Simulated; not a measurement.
## How far is this PrSb from the hull?

These are results of DFT PBE, scalar-relativistic, plane waves, PAW, and for the lanthanide a 4f-in-core norm-conserving potential, not measurements. Settings: cutoff 660 eV, Γ-centred meshes spaced at most about 0.3 Å⁻¹, and about 0.25 Å⁻¹ or finer for metals (2π included), Gaussian smearing. No spin polarisation.

Energies over the elements count from the elements' standard structures at the same level, with no fitted energy shifts.

These are static total energies at zero pressure. Spin–orbit coupling, which can matter for Sb, is left out.

The competitors are the elements and 4 reference phases of this chemical system (from databases or known types: Pr2Sb, Pr4Sb3, Pr5Sb3, PrSb), relaxed at the same level; other known phases may be missing.

The candidate was reached from: NdSb type (P4/mmm).

```
CELL_PARAMETERS angstrom
4.15200 0.00000 0.00000
0.00000 4.15200 0.00000
0.00000 0.00000 3.42899
ATOMIC_POSITIONS crystal
Pr 0.00000 0.00000 0.00000
Sb 0.50000 0.50000 0.50000
```

Question: Where does it stand against these competitors?

Answer: Not the lowest form: another structure of the same formula lies lower. Its formation energy is -0.944 eV/atom. The lowest competing phase at this composition is this:

```
phase      space group             source  share of atoms  ΔE_f (eV/atom)
 PrSb  Fm-3m (No. 225)  Materials Project          1.0000          -1.204
```

The candidate lies 0.26 eV/atom above this phase. The same end was reached from a cell as deposited in COD. A listed cell this far over the hull points to a high-pressure or hypothetical entry, or to an error of the functional. It has the tetragonally distorted caesium chloride type.

The lanthanide is trivalent by construction, without f bands, f moments or other valences. The reference runs of the other elements, and any phases without the lanthanide, used 420 eV, which shifts energies against them by under 10 meV/atom. The lanthanide's reference is the lowest of its hcp, dhcp and fcc cells.
